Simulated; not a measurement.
Ti3AlN under strain

Method: DFT PBEsol, scalar-relativistic, plane waves, PAW. (420 eV cutoff, 10×10×10 k-mesh, Gaussian smearing of 0.10 eV, no spin polarisation)

Reference structure (relaxed):

```xyz
5
Lattice="4.0863 0.0000 0.0000 0.0000 4.0863 0.0000 0.0000 0.0000 4.0863" Properties=species:S:1:pos:R:3 pbc="T T T"
Ti    2.0431    0.0000    2.0431
Ti    2.0431    2.0431    0.0000
Ti    0.0000    2.0431    2.0431
Al    0.0000    0.0000    0.0000
N     2.0431    2.0431    2.0431
```

Deformation: c alone is stretched, the rest of the cell is held and the atoms relax, all within the symmetry that the strain leaves. Energies are extrapolated to zero smearing.

| strain (%) | ΔE (meV/atom) | a (Å) | b (Å) | c (Å) |
| --- | --- | --- | --- | --- |
| -4.5 | 24.0 | 4.086 | 4.086 | 3.902 |
| -3.0 | 9.7 | 4.086 | 4.086 | 3.964 |
| -1.5 | 2.2 | 4.086 | 4.086 | 4.025 |
| +0.0 | 0.0 | 4.086 | 4.086 | 4.086 |
| +1.5 | 2.0 | 4.086 | 4.086 | 4.148 |
| +3.0 | 7.7 | 4.086 | 4.086 | 4.209 |
| +4.5 | 16.7 | 4.086 | 4.086 | 4.270 |

Question: What stiffness (1/V) d²E/dε² at zero strain does a cubic fit over all points give?

Answer: A cubic fit gives (1/V) d²E/dε² = 238 GPa at zero strain (the elastic constant along c at held a and b).

Cost: 7 runs of about 1.6 core-minutes in all, on Arm Neoverse V1 (shared hosts).